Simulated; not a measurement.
HfS2:

```
CELL_PARAMETERS angstrom
3.63966 0.00000 0.00000
-1.81983 3.15204 0.00000
0.00000 0.00000 6.05556
ATOMIC_POSITIONS crystal
Hf 0.00000 0.00000 0.00000
S 0.33333 0.66667 0.23605
S 0.66667 0.33333 0.76395
```

The cell is a database's computed one.

Program: an electronic-structure code. Alike in all runs: task density of states; potentials or basis all-electron LAPW, scalar-relativistic; no spin polarisation; cell as given; k mesh 8 × 8 × 5; cutoff (eV) 234; smearing fermi-dirac 0.05 eV; basis error allowed 0.002 eV/atom.

Problem. Order these runs on this cell by their pressure, lowest first.
A. level PBEsol+U; U Hf d U = 6 eV
B. level PBEsol+U; U Hf d U = 8 eV
C. level PBEsol+U; U Hf d U = 2 eV
D. level PBEsol
E. level PBEsol+U; U Hf d U = 4 eV

Solution. D (-1.4 GPa), C (0.5 GPa), E (2.6 GPa), A (5.0 GPa), B (7.5 GPa).

Caveats: spin-orbit coupling is left out, which moves the levels of the heavy elements; an odd mesh through Γ misses points on the zone boundary, where band edges often lie; this functional lacks dispersion, which binds the layers, so the pressure and a relaxed spacing across them are unreliable; U is the effective U less J, on atomic orbitals that reach past the spheres (some runs).

Timing: 5 timed runs behind this (inputs of 3 atoms) took 24 to 28 s of wall time each (median 27 s), on 2 threads of Intel Xeon at 2.5 GHz (Skylake/Cascade Lake). Launch command: `dft run input.yaml --threads 2 --pin off --max-ram 8192MiB --backend cpu --events-out ev --progress --plain --runs-dir out`. The hosts were shared with other jobs. The program was a development build.
